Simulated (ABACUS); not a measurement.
# Mg2Ge (Fm-3m) in ABACUS: equation of state

How stiff is Mg2Ge in PBEsol, and what volume does it want? The cell is scaled to several volumes.

Program: ABACUS 3.10.1. These are calculated values, not measurements. Logs are shortened: lines on timing, memory, paths and dates and some standing lists are left out, and cuts for length are marked.

## 1. Starting point

Symmetry: Fm-3m, No. 225, cubic system. The conventional cell has a = 6.378 Å, b = 6.378 Å, c = 6.378 Å, α = 90.00°, β = 90.00°, γ = 90.00°. Around Ge (site symmetry m-3m) lie 8 Mg at 2.76 Å. Mg (site symmetry -43m) has 4 Ge at 2.76 Å as nearest neighbours.

## 2. Equation of state, PBEsol, 20.32 Å³/atom (volume scaled by 0.94)

INPUT reads:

```
INPUT_PARAMETERS
suffix              Mg2Ge
calculation         scf
basis_type          pw
pseudo_dir          ./
symmetry            1
dft_functional      pbesol
ecutwfc             84
pseudo_rcut         7
nspin               1
nbands              21
ks_solver           dav
smearing_method     fd
smearing_sigma      0.00367493
scf_thr             1e-08
scf_nmax            100
mixing_type         broyden
mixing_beta         0.7
cal_force           1
cal_stress          1
kpar                4
```

STRU reads:

```
ATOMIC_SPECIES
Ge 72.6300 Ge.upf
Mg 24.3050 Mg.upf

LATTICE_CONSTANT
1.8897261246

LATTICE_VECTORS
0.0000000000 3.1239001007 3.1239001007
3.1239001007 0.0000000000 3.1239001007
3.1239001007 3.1239001007 0.0000000000

ATOMIC_POSITIONS
Direct

Ge
0.0
1
0.0000000000 0.0000000000 0.0000000000 1 1 1

Mg
0.0
2
0.7500000000 0.7500000000 0.7500000000 1 1 1
0.2500000000 0.2500000000 0.2500000000 1 1 1
```

KPT reads:

```
K_POINTS
0
Gamma
7 7 7 0 0 0
```

Potentials or basis: PseudoDojo NC SR 0.4.1 PBEsol standard, plane waves.

Command:

```bash
$ OMP_NUM_THREADS=1 mpirun -np 4 abacus > log
```

running log:

```text
ABACUS v3.10.1

               Atomic-orbital Based Ab-initio Computation at UStc

 ------------------------------------------------------------------------------------

 READING GENERAL INFORMATION
                           global_out_dir = OUT.Mg2Ge/
                           global_in_card = INPUT
                               pseudo_dir = ./
                              orbital_dir =
                                    DSIZE = 4
                                    GSIZE = 1

 READING UNITCELL INFORMATION
                                    ntype = 2
                  lattice constant (Bohr) = 1.88973
              lattice constant (Angstrom) = 1

 READING ATOM TYPE 1
                               atom label = Ge
                      L=0, number of zeta = 1
                      L=1, number of zeta = 1
                      L=2, number of zeta = 1
             number of atom for this type = 1

 READING ATOM TYPE 2
                               atom label = Mg
                      L=0, number of zeta = 1
                      L=1, number of zeta = 1
                      L=2, number of zeta = 1
             number of atom for this type = 2

                        TOTAL ATOM NUMBER = 3
DIRECT COORDINATES
    atom                   x                   y                   z     mag                  vx                  vy                  vz
taud_Ge1            0.0000000000        0.0000000000        0.0000000000  0.0000        0.0000000000        0.0000000000        0.0000000000
taud_Mg1            0.7500000000        0.7500000000        0.7500000000  0.0000        0.0000000000        0.0000000000        0.0000000000
taud_Mg2            0.2500000000        0.2500000000        0.2500000000  0.0000        0.0000000000        0.0000000000        0.0000000000

                          Volume (Bohr^3) = 411.451
                             Volume (A^3) = 60.9707

 Lattice vectors: (Cartesian coordinate: in unit of a_0)
                   +0             +3.1239             +3.1239
              +3.1239                  +0             +3.1239
              +3.1239             +3.1239                  +0
 Reciprocal vectors: (Cartesian coordinate: in unit of 2 pi/a_0)
            -0.160056           +0.160056           +0.160056
            +0.160056           -0.160056           +0.160056
            +0.160056           +0.160056           -0.160056
 The esolver type has been set to : ksdft_pw

                PAO radial cut off (Bohr) = 7

 Read in pseudopotential file is Ge.upf
                     pseudopotential type = NC
          exchange-correlation functional = PBESOL
                 nonlocal core correction = 1
                        valence electrons = 14
                                     lmax = 2
                           number of zeta = 3
[... 7 lines left out ...]
                PAO radial cut off (Bohr) = 7

 Read in pseudopotential file is Mg.upf
                     pseudopotential type = NC
          exchange-correlation functional = PBESOL
                 nonlocal core correction = 0
                        valence electrons = 10
                                     lmax = 1
                           number of zeta = 3
                     number of projectors = 4
                           L of projector = 0
                           L of projector = 0
                           L of projector = 1
                           L of projector = 1
     initial pseudo atomic orbital number = 19

 SETUP THE ELECTRONS NUMBER
            electron number of element Ge = 14
      total electron number of element Ge = 14
            electron number of element Mg = 10
      total electron number of element Mg = 20
            AUTOSET number of electrons:  = 34
                           occupied bands = 17
                                   NBANDS = 21
                                   NLOCAL = 27

%%%%%%%%%%%%%%%%%%%%%%%%%%%%%%%%%%%%%%%%%%%%%%%%%%%%%%%%%%%%%%%%%%%%%%%%%%%%%%%%%%%%%%%%%%%%%%%%%%%%%%%%%%
 Warning: the number of valence electrons in pseudopotential > 4 for Ge: [Ar] 3d10 4s2 4p2
 Warning: the number of valence electrons in pseudopotential > 2 for Mg: [Ne] 3s2
 Pseudopotentials with additional electrons can yield (more) accurate outcomes, but may be less efficient.
 If you're confident that your chosen pseudopotential is appropriate, you can safely ignore this warning.
%%%%%%%%%%%%%%%%%%%%%%%%%%%%%%%%%%%%%%%%%%%%%%%%%%%%%%%%%%%%%%%%%%%%%%%%%%%%%%%%%%%%%%%%%%%%%%%%%%%%%%%%%%

 SETUP THE PLANE WAVE BASIS
 energy cutoff for charge/potential (unit:Ry) = 336
            fft grid for charge/potential = [ 50, 50, 50 ]
                        fft grid division = [ 1, 1, 1 ]
        big fft grid for charge/potential = [ 50, 50, 50 ]
                                     nbxx = 125000
                                     nrxx = 125000

 SETUP PLANE WAVES FOR CHARGE/POTENTIAL
                    number of plane waves = 42735
                         number of sticks = 1627

 PARALLEL PW FOR CHARGE/POTENTIAL
     PROC   COLUMNS(POT)             PW
        1           1627          42735
 --------------- sum -------------------
        1           1627          42735
                            number of |g| = 397
                                  max |g| = 30.3317
                                  min |g| = 0

----------- Double Check Mixing Parameters Begin ------------
mixing_type: broyden
mixing_beta: 0.7
mixing_gg0: 1
mixing_gg0_min: 0.1
mixing_ndim: 8
----------- Double Check Mixing Parameters End ------------

 LATTICE VECTORS: (CARTESIAN COORDINATE: IN UNIT OF A0)
                   +0             +3.1239             +3.1239
              +3.1239                  +0             +3.1239
              +3.1239             +3.1239                  +0
                       right hand lattice = 1
                                   NORM_A = 4.41786
                                   NORM_B = 4.41786
                                   NORM_C = 4.41786
                           ALPHA (DEGREE) = 60
                           BETA  (DEGREE) = 60
                           GAMMA (DEGREE) = 60

 The lattice vectors have been changed (STRU_SIMPLE.cif)

(for optimal symmetric configuration:)
                             BRAVAIS TYPE = 3
[... 22 lines left out ...]
(for k-lattice: )
                             BRAVAIS TYPE = 2
                     BRAVAIS LATTICE NAME = 02. Cubic I (body-centered)
                                    ibrav = 2
                       right hand lattice = 1
                        ROTATION MATRICES = 48
                               nkstot_ibz = 20
K-POINTS REDUCTION ACCORDING TO SYMMETRY
     IBZ    DIRECT_X    DIRECT_Y    DIRECT_Z  WEIGHT  ibz2bz
       1  0.00000000  0.00000000  0.00000000  0.0029       0
       2  0.14285714  0.14285714  0.14285714  0.0233       1
       3  0.28571429  0.28571429  0.28571429  0.0233       2
       4  0.42857143  0.42857143  0.42857143  0.0233       3
       5  0.14285714  0.14285714  0.00000000  0.0175       8
       6  0.28571429  0.14285714  0.28571429  0.0700       9
[... 12 lines left out ...]
      19 -0.42857143  0.42857143  0.14285714  0.0700      74
      20 -0.28571429  0.42857143  0.28571429  0.0700      75

                               nkstot now = 20
[... K-POINTS DIRECT COORDINATES: 20 rows ...]

           k-point number in this process = 5
       minimum distributed K point number = 5
[... stars of the k points ...]

[... K-POINTS CARTESIAN COORDINATES: 5 rows ...]

[... K-POINTS DIRECT COORDINATES: 5 rows ...]

 SETUP PLANE WAVES FOR WAVE FUNCTIONS
     energy cutoff for wavefunc (unit:Ry) = 84
              fft grid for wave functions = [ 50, 50, 50 ]
                    number of plane waves = 5985
                         number of sticks = 433

 PARALLEL PW FOR WAVE FUNCTIONS
     PROC   COLUMNS(POT)             PW
        1            433           5985
 --------------- sum -------------------
        1            433           5985

 SETUP NONLOCAL PSEUDOPOTENTIALS IN PLANE WAVE BASIS
 Ge non-local projectors:
 projector 1 L=0
 projector 2 L=0
 projector 3 L=1
 projector 4 L=1
 projector 5 L=2
 projector 6 L=2
 Mg non-local projectors:
 projector 1 L=0
 projector 2 L=0
 projector 3 L=1
 projector 4 L=1
      TOTAL NUMBER OF NONLOCAL PROJECTORS = 34

 Init Non-Local PseudoPotential table :
 Init Non-Local-Pseudopotential done.

                                     npwx = 5360

 Make real space PAO into reciprocal space.
       max mesh points in Pseudopotential = 701
     dq(describe PAO in reciprocal space) = 0.01
                                    max q = 1104

 number of pseudo atomic orbitals for Ge is 3
WARNING: norm of atomic wavefunction # 2 of atomic type Ge is 0.999922, renormalized
WARNING: norm of atomic wavefunction # 3 of atomic type Ge is 0.995552, renormalized

 number of pseudo atomic orbitals for Mg is 3
WARNING: norm of atomic wavefunction # 3 of atomic type Mg is 0.994389, renormalized

 -------------------------------------------
[... 5 lines left out ...]

 Notice: Threshold on eigenvalues was too large.
 hsover_error=0.34 > DRHO=0.110476
 Origin diag ethr = 0.01
 New diag ethr = 0.00032493

 Density error is 0.11216650525
                          Error Threshold = 0.000324929787846
----------------------------------------------------------
     Energy           Rydberg                 eV
----------------------------------------------------------
 E_KohnSham     -415.6675855321      -5655.4476371390
 E_Harris       -415.6502221634      -5655.2113963886
 E_Fermi        0.5535059217         7.5308344125
----------------------------------------------------------
[... 75 lines left out ...]
 Density error is 1.47443638096e-09
                          Error Threshold = 3.91320679807e-11
----------------------------------------------------------
     Energy           Rydberg                 eV
----------------------------------------------------------
 E_KohnSham     -415.6847718668      -5655.6814692187
 E_KS(sigma->0) -415.6847198350      -5655.6807612901
 E_Harris       -415.6843955931      -5655.6763497526
 E_band         -60.2436008716       -819.6562398911
 E_one_elec     -271.4762076597      -3693.6232956028
 E_Hartree      140.5457409942       1912.2229071538
 E_xc           -74.4794795453       -1013.3453058902
 E_Ewald        -210.2747215925      -2860.9343590222
 E_entropy(-TS) -0.0001040636        -0.0014158573
 E_descf        0.0000000000         0.0000000000
 E_exx          0.0000000000         0.0000000000
 E_Fermi        0.5761987389         7.8395860288
----------------------------------------------------------

 charge density convergence is achieved
 final etot is -5655.6814692 eV
 EFERMI = 7.8395860288 eV

 STATE ENERGY(eV) AND OCCUPATIONS    NSPIN == 1
 1/5 kpoint (Cartesian) = 0.0000 0.0000 0.0000 (5329 pws)
       1       -67.8952     0.00583090
       2       -67.8911     0.00583090
       3       -34.8701     0.00583090
       4       -34.8701     0.00583090
       5       -34.8701     0.00583090
       6       -34.8523     0.00583090
[... 13 lines left out ...]
      20        10.7158    6.07611e-28
      21        10.7158    6.07611e-28

 2/5 kpoint (Cartesian) = 0.022865 0.022865 0.022865 (5336 pws)
       1       -67.8950      0.0466472
       2       -67.8913      0.0466472
       3       -34.8693      0.0466472
       4       -34.8693      0.0466472
       5       -34.8693      0.0466472
       6       -34.8533      0.0466472
[... 13 lines left out ...]
      20        11.0671    4.31764e-30
      21        11.4922    8.76850e-34

 3/5 kpoint (Cartesian) = 0.045730 0.045730 0.045730 (5339 pws)
       1       -67.8944      0.0466472
       2       -67.8919      0.0466472
       3       -34.8671      0.0466472
       4       -34.8668      0.0466472
       5       -34.8668      0.0466472
       6       -34.8560      0.0466472
[... 13 lines left out ...]
      20        11.0397    7.46553e-30
      21        12.9963    7.55620e-47

 4/5 kpoint (Cartesian) = 0.068596 0.068596 0.068596 (5360 pws)
       1       -67.8936      0.0466472
       2       -67.8927      0.0466472
       3       -34.8637      0.0466472
       4       -34.8633      0.0466472
       5       -34.8633      0.0466472
       6       -34.8598      0.0466472
[... 13 lines left out ...]
      20        10.6444    2.02439e-26
      21        12.7551    9.39526e-45

 5/5 kpoint (Cartesian) = 0.0000 0.0000 0.045730 (5321 pws)
       1       -67.8950      0.0349854
       2       -67.8914      0.0349854
       3       -34.8706      0.0349854
       4       -34.8706      0.0349854
       5       -34.8661      0.0349854
       6       -34.8565      0.0349854
[... 13 lines left out ...]
      20        11.7483    3.92257e-36
      21        11.7483    3.92257e-36

------------------------------------------------------------------------------------------
 TOTAL-FORCE (eV/Angstrom)
------------------------------------------------------------------------------------------
                       Ge1         0.0000000000         0.0000000000         0.0000000000
                       Mg1         0.0000000000         0.0000000000         0.0000000000
                       Mg2         0.0000000000         0.0000000000         0.0000000000
------------------------------------------------------------------------------------------

----------------------------------------------------------------
 TOTAL-STRESS (KBAR)
----------------------------------------------------------------
        32.8740894783        -0.0000000000        -0.0000000000
        -0.0000000000        32.8740894783         0.0000000000
        -0.0000000000         0.0000000000        32.8740894783
----------------------------------------------------------------
 TOTAL-PRESSURE: 32.874089 KBAR

 --------------------------------------------
 !FINAL_ETOT_IS -5655.6814692186999309 eV
 --------------------------------------------
```

It took 24 s on 4 MPI ranks of AMD EPYC 7R43 (Zen 3), shared host; peak memory 0.44 GiB.

Results:

| Property | Result |
| --- | --- |
| Free energy | -5655.6815 eV |
| Pressure | 3.3 GPa |
| Band gap on the k mesh | 0.17 eV, indirect (least direct gap 1.33 eV) |

Caveat: an odd mesh through Γ misses points on the zone boundary, where band edges often lie.

## 3. Equation of state, PBEsol, 20.76 Å³/atom (volume scaled by 0.96)

INPUT is that of step 2.

STRU, as its differences from that of step 2:

```diff
@@ -8,5 +8,5 @@
 LATTICE_VECTORS
-0.0000000000 3.1239001007 3.1239001007
-3.1239001007 0.0000000000 3.1239001007
-3.1239001007 3.1239001007 0.0000000000
+0.0000000000 3.1459001220 3.1459001220
+3.1459001220 0.0000000000 3.1459001220
+3.1459001220 3.1459001220 0.0000000000
```

KPT is that of step 2.

Potentials or basis: PseudoDojo NC SR 0.4.1 PBEsol standard, plane waves.

Command:

```bash
$ OMP_NUM_THREADS=1 mpirun -np 4 abacus > log
```

It took 23 s on 4 MPI ranks of AMD EPYC 7R43 (Zen 3), shared host; peak memory 0.44 GiB.

The run converged. Its results:

```yaml
Free_energy: -5655.7027 eV
Pressure: 2.0 GPa
Band_gap_on_the_k_mesh: 0.18 eV, indirect (least direct gap 1.21 eV)
```

Caveat: an odd mesh through Γ misses points on the zone boundary, where band edges often lie.

## 4. Equation of state, PBEsol, 21.19 Å³/atom (volume scaled by 0.98)

INPUT is that of step 3.

STRU, as its differences from that of step 3:

```diff
@@ -8,5 +8,5 @@
 LATTICE_VECTORS
-0.0000000000 3.1459001220 3.1459001220
-3.1459001220 0.0000000000 3.1459001220
-3.1459001220 3.1459001220 0.0000000000
+0.0000000000 3.1675966705 3.1675966705
+3.1675966705 0.0000000000 3.1675966705
+3.1675966705 3.1675966705 0.0000000000
```

KPT is that of step 3.

Command:

```bash
$ OMP_NUM_THREADS=1 mpirun -np 4 abacus > log
```

Wall time 22 s (4 MPI ranks of AMD EPYC 7R43 (Zen 3), shared host); peak memory 0.44 GiB.

Results (log left out):

```
Free energy            : -5655.7137 eV
Pressure               : 0.8 GPa
Band gap on the k mesh : 0.20 eV, indirect (least direct gap 1.09 eV)
```

Caveat: an odd mesh through Γ misses points on the zone boundary, where band edges often lie.

## 5. Equation of state, PBEsol, 21.62 Å³/atom

INPUT is that of step 4.

STRU, as its differences from that of step 4:

```diff
@@ -8,5 +8,5 @@
 LATTICE_VECTORS
-0.0000000000 3.1675966705 3.1675966705
-3.1675966705 0.0000000000 3.1675966705
-3.1675966705 3.1675966705 0.0000000000
+0.0000000000 3.1890000000 3.1890000000
+3.1890000000 0.0000000000 3.1890000000
+3.1890000000 3.1890000000 0.0000000000
```

KPT is that of step 4.

Command:

```bash
$ OMP_NUM_THREADS=1 mpirun -np 4 abacus > log
```

It took 20 s on 4 MPI ranks of AMD EPYC 7R43 (Zen 3), shared host; peak memory 0.44 GiB.

It converged, with:

```yaml
Free_energy: -5655.7155 eV
Pressure: -0.3 GPa
Band_gap_on_the_k_mesh: 0.22 eV, indirect (least direct gap 0.98 eV)
```

Caveat: an odd mesh through Γ misses points on the zone boundary, where band edges often lie.

## 6. Equation of state, PBEsol, 22.05 Å³/atom (volume scaled by 1.02)

INPUT is that of step 5.

STRU, as its differences from that of step 5:

```diff
@@ -8,5 +8,5 @@
 LATTICE_VECTORS
-0.0000000000 3.1890000000 3.1890000000
-3.1890000000 0.0000000000 3.1890000000
-3.1890000000 3.1890000000 0.0000000000
+0.0000000000 3.2101198208 3.2101198208
+3.2101198208 0.0000000000 3.2101198208
+3.2101198208 3.2101198208 0.0000000000
```

KPT is that of step 5.

Potentials or basis: PseudoDojo NC SR 0.4.1 PBEsol standard, plane waves.

Command:

```bash
$ OMP_NUM_THREADS=1 mpirun -np 4 abacus > log
```

Wall time 26 s (4 MPI ranks of AMD EPYC 7R43 (Zen 3), shared host); peak memory 0.48 GiB.

Results (log left out):

```yaml
Free_energy: -5655.7090 eV
Pressure: -1.3 GPa
Band_gap_on_the_k_mesh: 0.23 eV, indirect (least direct gap 0.87 eV)
```

Caveat: an odd mesh through Γ misses points on the zone boundary, where band edges often lie.

## 7. Equation of state, PBEsol, 22.49 Å³/atom (volume scaled by 1.04)

INPUT is that of step 6.

STRU, as its differences from that of step 6:

```diff
@@ -8,5 +8,5 @@
 LATTICE_VECTORS
-0.0000000000 3.2101198208 3.2101198208
-3.2101198208 0.0000000000 3.2101198208
-3.2101198208 3.2101198208 0.0000000000
+0.0000000000 3.2309653388 3.2309653388
+3.2309653388 0.0000000000 3.2309653388
+3.2309653388 3.2309653388 0.0000000000
```

KPT is that of step 6.

Command:

```bash
$ OMP_NUM_THREADS=1 mpirun -np 4 abacus > log
```

Wall time 25 s (4 MPI ranks of AMD EPYC 7R43 (Zen 3), shared host); peak memory 0.48 GiB.

Results (log left out):

* Free energy: -5655.6949 eV
* Pressure: -2.2 GPa
* Band gap on the k mesh: 0.25 eV, indirect (least direct gap 0.77 eV)

Caveat: an odd mesh through Γ misses points on the zone boundary, where band edges often lie.

## 8. Equation of state, PBEsol, 22.92 Å³/atom (volume scaled by 1.06)

INPUT is that of step 7.

STRU, as its differences from that of step 7:

```diff
@@ -8,5 +8,5 @@
 LATTICE_VECTORS
-0.0000000000 3.2309653388 3.2309653388
-3.2309653388 0.0000000000 3.2309653388
-3.2309653388 3.2309653388 0.0000000000
+0.0000000000 3.2515452907 3.2515452907
+3.2515452907 0.0000000000 3.2515452907
+3.2515452907 3.2515452907 0.0000000000
```

KPT is that of step 7.

Command:

```bash
$ OMP_NUM_THREADS=1 mpirun -np 4 abacus > log
```

Run time: 27 s. Hardware: 4 MPI ranks of AMD EPYC 7R43 (Zen 3), shared host; peak memory 0.48 GiB.

Results (log left out):

| Item | Value |
| --- | --- |
| Free energy | -5655.6740 eV |
| Pressure | -3.0 GPa |
| Band gap on the k mesh | 0.26 eV, indirect (least direct gap 0.67 eV) |

Caveat: an odd mesh through Γ misses points on the zone boundary, where band edges often lie.

## 9. Equation of state, PBEsol

Potentials or basis: PseudoDojo NC SR 0.4.1 PBEsol standard, plane waves.

This step only gathers the single runs of the series.

Results:

| Quantity | Value |
| --- | --- |
| Equilibrium volume | 21.49 Å³/atom |
| Bulk modulus | 53 GPa |
| Pressure derivative of the bulk modulus | 4.1 |

Energy against volume, from the lowest point:
```csv
volume (Å³/atom),energy (meV/atom)
20.324,11.33
20.756,4.26
21.188,0.59
21.621,0.00
22.053,2.17
22.486,6.86
22.918,13.81
```
